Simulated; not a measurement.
A plane-wave DFT run (scalar-relativistic PAW potentials unless the input names others): input and command.

```yaml
crystal:
  lattice:
    - [0.0, 2.3278630785, 2.3278630785]
    - [2.3278630785, 0.0, 2.3278630785]
    - [2.3278630785, 2.3278630785, 0.0]
  atoms:
    - { symbol: Ga, position: [0.0, 0.0, 0.0] }
basis:
  ecutwfc: 420
kpoints:
  mp_grid: { grid: [16, 16, 16] }
hamiltonian:
  xc: pbe
scf:
  max_iter: 60
output:
  forces: true
  eigenvalues: true
  stress: true
```

```bash
dft run input.yaml --threads 1 --pin off --max-ram 1331MiB --backend cpu --events-out ev --progress --plain --runs-dir out
```

Problem. What will the program do with this input?

Solution. The program refuses it, because of no occupation method (scf.occupations: {"method": "gaussian", "width": 0.1} → not typed). With the sound run's settings it is accepted.

Abridged log:
```
Error: YAML parse error: `scf.occupations.method` is required: fixed only where the cell keeps a band gap throughout the run, explicit beside scf.occupations.values (under evaluate: without them), else a smearing such as fermi_dirac (scf.occupations.width is optional; its entry in the input reference gives the default)
```